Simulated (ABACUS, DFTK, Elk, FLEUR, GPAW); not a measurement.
# TlI: energy against volume and a worked fit

```
Tl I
1.0
     4.19800    0.00000    0.00000
     0.00000    4.19800    0.00000
     0.00000    0.00000    4.19800
Tl I
1 1
Direct
  0.00000 0.00000 0.00000
  0.50000 0.50000 0.50000
```

The cell was scaled at fixed shape and fractions and run with DFTK, PseudoDojo SR PBEsol 0.4.1 standard (PBEsol), cutoff 952 eV; PBEsol, k mesh 6 × 6 × 6 on the cell of 2 atoms, fermi-dirac occupations of 0.05 eV, no spin polarisation, no spin-orbit coupling. Energies are those that the program minimises, any entropy of the smearing included.

```tsv
V (Å³/atom)	energy over the lowest row (meV/atom)
34.7716	0.835
35.5115	0.000
36.2513	1.353
36.9911	4.621
37.7309	9.568
38.4707	?
39.2106	23.689
```

Task: Fit the third-order Birch-Murnaghan form, give V0, B0 and B′, and predict the energy left open.

Result: With y = (V0/V)^(2/3), E = E0 + (9 V0 B0/16) [(y - 1)³ B′ + (y - 1)² (6 - 4y)]. Least squares through the rows shown give V0 = 35.4085 Å³/atom, E0 = -0.021 meV, B0 = 23.05 GPa (1 eV/Å³ = 160.218 GPa) and B′ = 5.29, with a largest miss of 0.005 meV. At V = 38.4707 the form with these constants gives 15.988 meV; the run gave 15.986 meV an atom. Other set-ups at this level, from all their volumes (Å³/atom, GPa): ABACUS, PseudoDojo NC SR 0.4.1 PBEsol standard, plane waves: V0 35.416, B0 22.99; Elk, all-electron APW+lo, large basis: V0 35.421, B0 22.84; FLEUR, all-electron, FLAPW: V0 35.430, B0 22.95; GPAW, PAW data sets generated for this functional: V0 35.332, B0 23.24.

Wall-clock times with 2 atoms in the input, where recorded: PBEsol equation of state in GPAW, 3.2 min on one thread. Each time covers all that its run computed. The hosts were shared with other jobs, which can slow a run.
